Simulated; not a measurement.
Does relaxation matter for the field gradients of AlAs with Ba replacing Al?

Start: a supercell of AlAs (zinc blende type, F-43m) built from a structure deposited in the COD, with all atoms left at the host's positions.

Space group F-43m (No. 216); a = 16.9824 Å.

| site | Wyckoff | site symmetry | x | y | z |
| --- | --- | --- | --- | --- | --- |
| Ba | 4a | -43m | 0.0000 | 0.0000 | 0.0000 |
| Al2 | 48h | ..m | 0.1667 | 0.0000 | 0.1667 |
| Al5 | 16e | .3m | 0.3333 | 0.8333 | 0.1667 |
| Al9 | 16e | .3m | 0.6667 | 0.6667 | 0.3333 |
| Al15 | 24f | 2.mm | 0.5000 | 0.6667 | 0.5000 |
| As28 | 16e | .3m | 0.0833 | 0.9167 | 0.0833 |
| As29 | 24g | 2.mm | 0.2500 | 0.9167 | 0.2500 |
| As33 | 48h | ..m | 0.5833 | 0.7500 | 0.4167 |
| As41 | 16e | .3m | 0.4167 | 0.5833 | 0.4167 |
| As54 | 4c | -43m | 0.7500 | 0.2500 | 0.7500 |

One atom of each set is listed; the run and its k-mesh use a cell of 54 atoms with edges of 12.01, 12.01, 12.01 Å.

All values are calculated (DFT, PBE, plane waves and PAW, scalar-relativistic, 420 eV cutoff, Γ-centred 2×2×2 k-points, Fermi–Dirac smearing 0.01 eV, cell charge -1), not measured.

The largest force at the start is 6.2 eV/Å. Relaxing the ions at fixed cell moves them by 0.464 Å at most (atom 28, As) and 0.128 Å rms.

```tsv
site	moved (Å)	first shell before	first shell after	V_zz before (10²¹ V/m²)	η before
Ba	0.000	4 As at 2.45 Å	4 As at 2.92 Å	0.00	–
Al2	0.043	4 As at 2.45 Å	4 As at 2.36–2.45 Å	-0.32	0.78
Al5	0.011	4 As at 2.45 Å	4 As at 2.46 Å	0.14	0.00
Al9	0.006	4 As at 2.45 Å	4 As at 2.45–2.46 Å	0.061	0.00
Al15	0.004	4 As at 2.45 Å	4 As at 2.45 Å	-0.035	0.78
As28	0.464	1 Ba at 2.45 Å, 3 Al at 2.45 Å	3 Al at 2.36 Å; also 1 Ba at 2.92 Å	-12.68	0.00
As29	0.014	4 Al at 2.45 Å	4 Al at 2.40–2.46 Å	-1.31	0.39
As33	0.005	4 Al at 2.45 Å	4 Al at 2.45 Å	-0.61	0.70
As41	0.004	4 Al at 2.45 Å	4 Al at 2.45–2.46 Å	-0.37	0.00
```

Q: How do the gradients change?

A: 

```json
{"site": "Ba", "V_zz after": "0.00", "η after": "–", "change of V_zz": "0.00"}
{"site": "Al2", "V_zz after": "0.85", "η after": "0.58", "change of V_zz": "–"}
{"site": "Al5", "V_zz after": "0.23", "η after": "0.00", "change of V_zz": "+0.09"}
{"site": "Al9", "V_zz after": "0.097", "η after": "0.00", "change of V_zz": "+0.04"}
{"site": "Al15", "V_zz after": "-0.047", "η after": "0.51", "change of V_zz": "-0.01"}
{"site": "As28", "V_zz after": "-16.75", "η after": "0.00", "change of V_zz": "-4.07"}
{"site": "As29", "V_zz after": "-5.18", "η after": "0.14", "change of V_zz": "-3.87"}
{"site": "As33", "V_zz after": "-0.62", "η after": "0.34", "change of V_zz": "-0.01"}
{"site": "As41", "V_zz after": "-0.42", "η after": "0.00", "change of V_zz": "-0.05"}
```

The largest change of V_zz along a kept axis is on As28, from -12.68 to -16.75. Where |V_zz| stays above 0.1 and the axes keep their order, η moves most on As29, from 0.39 to 0.14. On As33 V_xx and V_yy change places (or their axes turn by over 50°), so the two values of η hide a larger change. On Al2 the largest principal value lies along another axis in the second run, so the two V_zz can't be compared directly. Other sites without a gradient aren't listed.

The defect repeats with the cell of 54 atoms, so it feels its images: sites between two images don't show the values beside a lone defect, and zeros or small values of η there can come from the images' arrangement. A uniform background compensates the cell's charge.
Before: Without spin–orbit coupling (the program notes it for Ba) the gradients can shift by some per cent, and by up to a factor of two, as the program warns. With a gap of 0.9 eV on this mesh, small gradients can still move by 0.1 × 10²¹ V/m² or more as the k-mesh gets denser. The cell keeps the host's lattice, where the PBE pressure is 5 GPa (in a charged cell this depends on the convention for the mean potential). The neighbours have not yet relaxed around the defect (largest force 6.2 eV/Å), so the values at and beside it are those of a strained start, not of the defect in a real crystal.
After: The relaxation keeps the site symmetry -43m of the start, so the impurity can't leave its site; a start off the site could end lower. With a gap of 0.7 eV on this mesh, small gradients can still move by 0.1 × 10²¹ V/m² or more as the k-mesh gets denser.

Timing: of two timed runs behind this (inputs of 54 atoms), the shorter took 42 s of wall time and the longer 2 min, on 4 threads of Arm Neoverse V2. Launch command: `dft run input.yaml --threads 4 --pin off --max-ram 8192MiB --backend cpu --events-out ev --progress --plain --runs-dir out`. The machines were shared with other jobs. The program was a development build.
